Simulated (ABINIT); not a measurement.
Input of an ABINIT 10.8.3 (patched build) run:

run.abi

```
# Pseudopotentials
pp_dirpath "./"
pseudos "Eu.LDA_PW-JTH.xml, Zn.LDA_PW-JTH.xml"

# Structure
acell 7.1960770826 7.1960770826 7.1960770826
rprim
     1.0000000000     0.0000000000     0.0000000000
     0.0000000000     1.0000000000     0.0000000000
     0.0000000000     0.0000000000     1.0000000000
ntypat 2
znucl 63 30
natom 2
typat 1 2
chkprim 0
chksymtnons 0
tolsym 1.0e-6
xred
            0.0            0.0            0.0
            1/2            1/2            1/2

# Plane-wave basis
ecut 22.0
pawecutdg 44.0
ecutsm 0.5

# k points
kptopt 1
ngkpt 5 5 5
nshiftk 1
shiftk 0.0 0.0 0.0

# Exchange and correlation
ixc 7

# Bands and occupations
nband 24
occopt 3
tsmear 0.05 eV

# Spin
nsppol 2
spinat
     0.0000000000     0.0000000000     7.0000000000
     0.0000000000     0.0000000000     0.0000000000

# DFT+U
usepawu 1
lpawu 3 -1
upawu 5.0 0.0 eV
jpawu 0.0 0.0 eV

# SCF cycle
nstep 80
tolvrs 1.0e-10

# Output
iomode 3
prteig 0
prtebands 0
prtwf 0
prtden 0

# Relaxation
ionmov 2
optcell 2
ntime 50
tolmxf 2.0e-5
dilatmx 1.08
```

Potentials or basis: JTH PAW LDA v2.0.

The run is started by

```sh
$ abinit run.abi > log 2>&1
```

Q: Estimate the net moment.

A: 7.16 μB per cell.

Q: Predict the band gap on the k mesh.

A: None (metal or under the smearing width).

Q: Estimate the site moments.

A: Eu +6.83; Zn +0.02 μB.

Q: Estimate the space group after relaxing (to 0.05 Å).

A: Pm-3m (No. 221).

The path:
| step | energy change (eV) | largest force (eV/Å) | pressure (GPa) | volume (Å³) |
| --- | --- | --- | --- | --- |
| 1 | 0.0000 | 0.0000 | -4.23 | 55.22 |
| 2 | -0.0181 | 0.0000 | -3.92 | 54.51 |
| 3 | -0.0989 | 0.0000 | 1.06 | 47.20 |
| 4 | -0.1024 | 0.0000 | -0.18 | 48.53 |
| 5 | -0.1025 | 0.0000 | 0.00 | 48.33 |

Caveat: spin-orbit coupling is left out, which moves the levels of the heavy elements; the volume moved by -12 % from the deposited cell, more than functionals usually miss. Zero-point motion and thermal expansion aren't in these numbers.

Run time: the LDA+U cell relaxation behind this (2 atoms in its input) took 6.1 min of wall time on one thread of Arm Neoverse V1. The host was shared with other jobs, which can slow a run.
